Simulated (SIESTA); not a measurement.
Write an ASE script for SIESTA 5.4.2 that does the following.

| Item | Value |
| --- | --- |
| Task | band structure |
| Functional | BLYP |
| Potentials or basis | PseudoDojo 0.4 standard (PBE files) |
| Basis | DZP (energy shift 0.002 Ry) |
| Grid cutoff | 800 Ry |
| Energy shift | 0.002 Ry |
| k mesh | 10 × 10 × 5 |
| Occupations | fermi-dirac, width 0.05 eV |
| Spin | no spin polarisation |

Crystal: CuO (Tenorite).

```
Cu O
1.0
     2.34185   -1.71130    0.00000
     2.34185    1.71130    0.00000
    -0.85003    0.00000    5.05787
Cu O
2 2
Direct
  0.50000 0.00000 0.50000
  0.00000 0.50000 0.00000
  0.41840 0.58160 0.75000
  0.58160 0.41840 0.25000
```

One way to write it, as run:

run.py

```python
from ase import Atoms
from ase.calculators.siesta import Siesta
from ase.units import Ry, GPa

atoms = Atoms(
    ['Cu', 'Cu', 'O', 'O'],
    cell=[
        [2.34185, -1.7113, 0.0],
        [2.34185, 1.7113, 0.0],
        [-0.8500274268, 0.0, 5.0578693947],
    ],
    scaled_positions=[
        [0.5, 0.0, 0.5],
        [0.0, 0.5, 0.0],
        [0.4184, 0.5816, 0.75],
        [0.5816, 0.4184, 0.25],
    ],
    pbc=True,
)

fdf = {
    'SCFMustConverge': False,
    'OccupationFunction': 'FD',
    'ElectronicTemperature': '0.05 eV',
    'MaxSCFIterations': '120',
    'SCF.Mixer.Method': 'Pulay',
    'SCF.Mixer.Weight': '0.25',
    'SCF.Mixer.History': '8',
    'SCF.DM.Tolerance': '5.0e-05',
    'SCF.H.Tolerance': '1.0e-03 eV',
    'WriteForces': 'true',
    'Charge.Mulliken': 'end',
    'BandLinesScale': 'ReciprocalLatticeVectors',
    'BandLines': ['  1    0.000000   0.000000   0.000000  \\Gamma', ' 12   -0.500000  -0.500000   0.000000  Y', '  4   -0.524785  -0.524785   0.327510  F', '  2   -0.500000  -0.500000   0.500000  L', '  4   -0.633508  -0.366492   0.500000  I', '  1   -0.366492   0.366492   0.500000  I1', ' 12    0.000000   0.000000   0.500000  Z', ' 11   -0.475215  -0.475215   0.672490  F1', '  1   -0.500000  -0.500000   0.000000  Y', '  4   -0.612732  -0.387268   0.000000  X1', '  1   -0.387268   0.387268   0.000000  X', ' 13    0.000000   0.000000   0.000000  \\Gamma', ' 10   -0.500000   0.000000   0.000000  N', '  1   -0.500000   0.000000   0.500000  M', ' 11    0.000000   0.000000   0.000000  \\Gamma'],
}
calc = Siesta(
    label="CuO",
    command="siesta < PREFIX.fdf > PREFIX.out",
    pseudo_path="pseudos",
    pseudo_qualifier="",
    xc=('GGA', 'BLYP'),
    basis_set="DZP",
    mesh_cutoff=800 * Ry,
    energy_shift=0.002 * Ry,
    kpts=[10, 10, 5],
    spin="non-polarized",
    fdf_arguments=fdf,
)
atoms.calc = calc

print(f"energy = {atoms.get_potential_energy():.6f} eV")
free = atoms.get_potential_energy(force_consistent=True)
print(f"free energy = {free:.6f} eV")
print("forces (eV/A):")
print(atoms.get_forces(apply_constraint=False).round(6))
print("stress (GPa, Voigt order, tension positive):", (atoms.get_stress() / GPa).round(4))
```

Potentials or basis: PseudoDojo 0.4 standard (PBE files), DZP (energy shift 0.002 Ry).

Command:

```sh
$ python run.py
```

It gave:

| Item | Value |
| --- | --- |
| Pressure | 13.7 GPa |
| Largest force | 0.041 eV/Å |
| Band gap on the k mesh | none (metal or under the smearing width) |

Caveat: semicore shells carry a single zeta, which can move pressures by several GPa and volumes by a few percent; the potentials were made for another functional, which shifts forces and pressure; the basis of atomic orbitals isn't converged, which shifts pressures, moduli and gaps; the run has no spin polarisation; semilocal functionals often make such compounds metallic where correlation or magnetic order opens a gap, which also shifts bond lengths.

Wall time 65 s on 1 thread of Arm Neoverse V1 (shared host), peak memory 0.31 GiB.
